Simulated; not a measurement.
# SnS (Cmcm): reference runs

Aim: a first look at SnS with PBEsol, on the cell as given.

Everything below comes from runs of the program. Logs are shortened: lines on timing, memory, paths and dates and some standing lists are left out, and cuts for length are marked.

**1. The crystal as given**

It takes space group Cmcm (No. 63, orthorhombic). Conventional cell: a = 4.148 Å, b = 11.480 Å, c = 4.177 Å, α = 90.00°, β = 90.00°, γ = 90.00°. Sn (site symmetry m2m) has 5 S at 2.63 to 2.96 Å as nearest neighbours. S (site symmetry m2m) is surrounded by 5 Sn at 2.63 to 2.96 Å.

Measurements of this composition are mostly on another form, of space group No. 62.

**2. Single point, PBEsol**

File input.yaml:

```yaml
crystal:
  lattice:
    - [2.074, -5.74, 0.0]
    - [2.074, 5.74, 0.0]
    - [0.0, 0.0, 4.177]
  atoms:
    - { symbol: Sn, position: [0.12, 0.88, 0.75] }
    - { symbol: Sn, position: [0.88, 0.12, 0.25] }
    - { symbol: S, position: [0.349, 0.651, 0.75] }
    - { symbol: S, position: [0.651, 0.349, 0.25] }
kpoints:
  mp_grid: { grid: [7, 7, 7] }
scf:
  occupations: { method: fermi_dirac, width: 0.05 }
hamiltonian:
  xc: pbesol
  pseudopotentials: { kind: all_electron, lapw: { basis_error: 0.001 } }
output:
  forces: true
  stress: true
  eigenvalues: true
  populations: true
```

Potentials or basis: all-electron LAPW, scalar-relativistic.

Launch:

```sh
$ dft run input.yaml --threads 2 --pin off --max-ram 8192MiB --backend cpu --events-out ev --progress --plain --runs-dir out
```

Log:

```text
Warning: RAYON_NUM_THREADS=2 ignored (pool sized by the plan → 2); use --threads N
Sn: projections on atomic orbitals take those of the free atom 1s2 2s2 2p6 3s2 3p6 3d10 4s2 4p6 4d10 5s2 5p2, of charge +0.00 (hamiltonian.pseudopotentials.projection_atoms)
S: projections on atomic orbitals take those of the free atom 1s2 2s2 2p6 3s2 3p4, of charge +0.00 (hamiltonian.pseudopotentials.projection_atoms)
LAPW: plane waves up to 7.667 Å⁻¹, error target 1.0e-3 eV per atom; small_component_spin mean_spin; S in spheres of 1.150 Å, 14 of its electrons in bands, Dirac shells []; Sn in spheres of 1.479 Å, 22 of its electrons in bands, Dirac shells [] (how accurate: hamiltonian.pseudopotentials.lapw.basis_error, Limitations)
Engine: dft, x86_64-unknown-linux-gnu
Pseudopotentials: kind: all_electron
Pseudopotential: Sn, LAPW, valence charge 22, lapw/all_electron/scalar/gaussian/Sn, Koelling and Harmon's equation, gaussian nucleus
Pseudopotential: S, LAPW, valence charge 14, lapw/all_electron/scalar/gaussian/S, Koelling and Harmon's equation, gaussian nucleus
Functional definition: PBEsol
  exchange = pbesol_x
  correlation = pbesol_c
Crystal: 4 atoms, lattice volume = 99.452 Å³
Basis set: ecut = 223.96259905993642 eV, 745 PW (Γ), FFT grids on a1+a2, a2, a3, exchange–correlation at level 2
Bands: 44, of which v1, the nominal top of the filled ones, is band 36 counted from 1 (35 counted from 0)
Symmetry: 8 space group operations
Space group: Cmcm (ITA 63), of the structure as read, at distance tolerance 4.6e-5 Å
k-points: 64 of 343
Non-local potential: Sn, projectors of the file, none
Non-local potential: S, projectors of the file, none
Initial density: superposition of atomic densities (chi_scale 0.1, normalization cell, long waves kept (reshape's long-wave potential 0.05 eV rms))
Initial wavefunctions: plane waves of lowest kinetic energy (no species holds an atomic orbital)
Functional: x = pbesol(κ = 0.804, μ = 0.12345679012345678), c = pbesol(β = 0.046)
iter 1 solved again at ethr=3.06e-3 eV; its pass at ethr=1.00e-1 eV (dr2=2.20e0 eV) is discarded
SCF iter   1: F=—  HF=-357723.573087 eV  |F-HF|=—  |Δ(HF+E_count)|=         —  Δρ=3.15e-2  dr2=2.20e0  ethr=3.06e-3  ⟨swp⟩=2.0  Hψ=18250  notcnv=0
preconditioner: auto → Resta (q_TF=auto, 2.585 Å⁻¹)  ε∞=2.9  [insulator: Δε(μ)=0.950 eV  Ē_g=17.269 eV  σ=0.050 eV  W_gap=1.00  n_scr=26 (ndim 8)  ℏωp=23.5 eV  f_vac=0.000  D(μ)=0.00/eV (n_scr^D=0)  ε∞_Penn≈2.9]
iter 2 solved again at ethr=1.87e-4 eV; its pass at ethr=3.06e-3 eV (dr2=1.35e-1 eV) is discarded
SCF iter   2: F=—  HF=-357722.896611 eV  |F-HF|=—  |Δ(HF+E_count)|=   6.76e-1  Δρ=1.00e-2  dr2=1.34e-1  ethr=1.87e-4  ⟨swp⟩=2.0  Hψ=14590  notcnv=0
SCF iter   3: F=—  HF=-357722.875199 eV  |F-HF|=—  |Δ(HF+E_count)|=         —  Δρ=5.67e-3  dr2=4.73e-2  ethr=1.87e-4  ⟨swp⟩=2.0  Hψ=8011  notcnv=0
the basis was enlarged: its passes take 415.2 KiB over the memory plan, 2 of 2 planned eigensolver slots
SCF iter   4: F=—  HF=-357722.872966 eV  |F-HF|=—  |Δ(HF+E_count)|=   2.23e-3  Δρ=9.82e-4  dr2=1.50e-3  ethr=6.57e-5  ⟨swp⟩=2.0  Hψ=8496  notcnv=0
SCF iter   5: F=—  HF=-357722.872228 eV  |F-HF|=—  |Δ(HF+E_count)|=   7.38e-4  Δρ=2.96e-4  dr2=7.60e-5  ethr=2.08e-6  ⟨swp⟩=2.0  Hψ=8014  notcnv=0
SCF iter   6: F=—  HF=-357722.872252 eV  |F-HF|=—  |Δ(HF+E_count)|=   2.34e-5  Δρ=8.79e-5  dr2=8.66e-6  ethr=1.06e-7  ⟨swp⟩=2.9  Hψ=8178  notcnv=0
SCF iter   7: F=—  HF=-357722.872258 eV  |F-HF|=—  |Δ(HF+E_count)|=   6.59e-6  Δρ=1.74e-5  dr2=4.32e-7  ethr=1.20e-8  ⟨swp⟩=3.0  Hψ=8331  notcnv=0
SCF iter   8: F=—  HF=-357722.872259 eV  |F-HF|=—  |Δ(HF+E_count)|=   1.03e-7  Δρ=6.57e-6  dr2=8.11e-8  ethr=6.01e-10  ⟨swp⟩=3.0  Hψ=8421  notcnv=0
SCF iter   9: F=-357722.872258 eV  HF=-357722.872258 eV  |F-HF|=3.26e-9  |Δ(HF+E_count)|=   3.78e-8  Δρ=1.96e-6  dr2=4.02e-9  ethr=1.13e-10  ⟨swp⟩=2.6  Hψ=8078  notcnv=0
SCF 1 converged in 9 iterations: F = -357722.872258 eV  dr2 = 4.02e-9
SCF converged after 9 iterations
Free energy (F): -357722.872258 eV
Harris-Foulkes:  -357722.872258 eV  (|F-HF|=3.26e-9)
Internal energy: -357722.872250 eV  (E = F + TS)
E sigma→0 (E₀):  -357722.872254 eV
Entropy (-TS):   -0.000009 eV (-0.002 meV/atom)
Fermi energy:    10.021769 eV
--- Per-component energies (eV) ---
  E_band       = -3984.281263
  E_kinetic    = 375157.913741
  E_xc         = -10202.410554
  E_electrostatic = -722678.375437  (all electrons and nuclei)
  E_smearing   = -0.000009  (= −TS)
  E_closure    = 0.000000  (closes the sum)
  E_atoms      = -357703.922595  (free atoms, spherical and without spin; not in F)
  Σ components = -357722.872258   (vs F -357722.872258, Δ=0.00e0)
  Basis errors (estimates in eV, not in F): energy 4.5e-4 per atom: plane waves 4.2e-4 (2.4e-4 summed), levels above the bands 7.8e-59, relativity 4.6e-8, radial functions 3.0e-5, core shells 8.3e-9; eigenvalues (radial functions only) 5.3e-6; not estimated: angular momenta, meshes, grids; target (lapw.basis_error) 1.0e-3; muffin-tin radii S 1.150 Å, Sn 1.479 Å
--- Forces (eV/Å), atoms counted from 1 ---
  atom   1  Sn     0.00000000    -0.49266822     0.00000000
  atom   2  Sn     0.00000000     0.49266822     0.00000000
  atom   3  S      0.00000000     0.09254355     0.00000000
  atom   4  S      0.00000000    -0.09254355     0.00000000
  max |Σ_I F_I| component: 0.00e0 eV/Å
--- Stress (GPa, compression-positive) ---
       -4.773727       0.000000       0.000000
        0.000000      -3.300152       0.000000
        0.000000       0.000000      -4.807533
  P = ⅓ Tr σ = -4.2938 GPa (-42.938 kbar)
--- Band table (eV; the first three rows and the last of 64) ---
  k-point 0: bands = ["-195.1446", "-195.1446", "-140.2077", "-140.2077", "-140.2032", "-140.2032", "-140.2029", "-140.2029", "-119.3809", "-119.3809", "-75.2361", "-75.2361", "-75.2321", "-75.2318", "-75.1762", "-75.1756", "-11.5619", "-11.5613", "-11.5436", "-11.5397", "-11.5342", "-11.5264", "-11.5013", "-11.5013", "-11.4937", "-11.4565", "-3.7404", "-2.0308", "3.7849", "4.0420", "5.1947", "6.1946", "6.6322", "7.4785", "7.9637", "9.1191", "13.3974", "13.5235", "13.6832", "14.0186", "14.7545", "15.3502", "15.3593", "15.9177"]
  k-point 1: bands = ["-195.1446", "-195.1446", "-140.2077", "-140.2077", "-140.2032", "-140.2032", "-140.2029", "-140.2029", "-119.3809", "-119.3809", "-75.2361", "-75.2361", "-75.2321", "-75.2318", "-75.1762", "-75.1756", "-11.5603", "-11.5572", "-11.5446", "-11.5418", "-11.5370", "-11.5212", "-11.5019", "-11.4998", "-11.4930", "-11.4603", "-3.6306", "-2.0468", "3.3921", "3.9809", "5.0464", "6.5209", "6.7714", "7.5926", "8.1980", "8.9756", "12.9194", "12.9853", "13.6559", "13.9909", "14.2261", "14.5112", "15.4341", "16.6235"]
  k-point 2: bands = ["-195.1446", "-195.1446", "-140.2077", "-140.2077", "-140.2032", "-140.2032", "-140.2029", "-140.2029", "-119.3809", "-119.3809", "-75.2361", "-75.2361", "-75.2320", "-75.2318", "-75.1761", "-75.1757", "-11.5568", "-11.5530", "-11.5461", "-11.5430", "-11.5382", "-11.5100", "-11.5048", "-11.4966", "-11.4921", "-11.4701", "-3.3204", "-2.1497", "2.8095", "3.5309", "5.1807", "6.8542", "7.1584", "7.8580", "8.7147", "8.7680", "11.9023", "12.0284", "12.1628", "13.0996", "14.5153", "14.8685", "15.8986", "17.6793"]
  k-point 63: bands = ["-195.1446", "-195.1446", "-140.2077", "-140.2077", "-140.2032", "-140.2032", "-140.2029", "-140.2029", "-119.3809", "-119.3809", "-75.2361", "-75.2361", "-75.2320", "-75.2319", "-75.1760", "-75.1758", "-11.5563", "-11.5518", "-11.5465", "-11.5432", "-11.5297", "-11.5232", "-11.4998", "-11.4929", "-11.4831", "-11.4768", "-2.7548", "-2.4524", "1.9376", "2.4126", "7.4521", "7.5053", "7.9004", "7.9906", "8.5201", "9.0310", "10.9411", "11.8475", "12.0106", "12.4736", "12.6567", "13.3996", "17.3061", "17.4566"]
--- Löwdin populations: 4 sites ---
  site symbol       q [e]
     0     Sn     49.5780
     1     Sn     49.5780
     2      S     16.3561
     3      S     16.3561
  spilling = 0.001000 (of n_electrons = 132.000000)
```

Wall time 13 s (2 threads of Intel Xeon 6975P-C (Granite Rapids), shared host); peak memory 0.59 GiB.

What came out:

```
Free energy            : -357722.8723 eV
Pressure               : -4.3 GPa
Largest force          : 0.493 eV/Å
Band gap on the k mesh : 0.79 eV, indirect (least direct gap 0.91 eV)
Loewdin charges        : Sn +0.42; S -0.36 e
```

Forces in eV/Å, atoms in the order of the input:
```
Sn   0.000 -0.493  0.000
Sn   0.000  0.493  0.000
S    0.000  0.093  0.000
S    0.000 -0.093  0.000
```

Caveat: spin-orbit coupling is left out, which moves the levels of the heavy elements; an odd mesh through Γ misses points on the zone boundary, where band edges often lie; the cell was measured hot, at 905 K.

**3. Equation of state, PBEsol**

Potentials or basis: all-electron LAPW, scalar-relativistic.

No new run: the results of the series are fitted here.

What came out:

```
Equilibrium volume                        : 23.00 Å³/atom (rough: see the caveat)
Bulk modulus at fixed shape and positions : 65 GPa (rough)
```

Energy against volume, from the lowest point:
```tsv
volume (Å³/atom)	energy (meV/atom)
23.371	0.00
23.869	5.06
24.366	13.72
24.863	25.56
25.360	40.27
25.858	57.51
26.355	77.01
```

Caveat: the minimum lies near or beyond the end of the volumes run; the cell was scaled at fixed shape and fractional positions, which overstates the stiffness of a crystal with free parameters, most of all of layers and chains; the cell was measured hot, at 905 K.
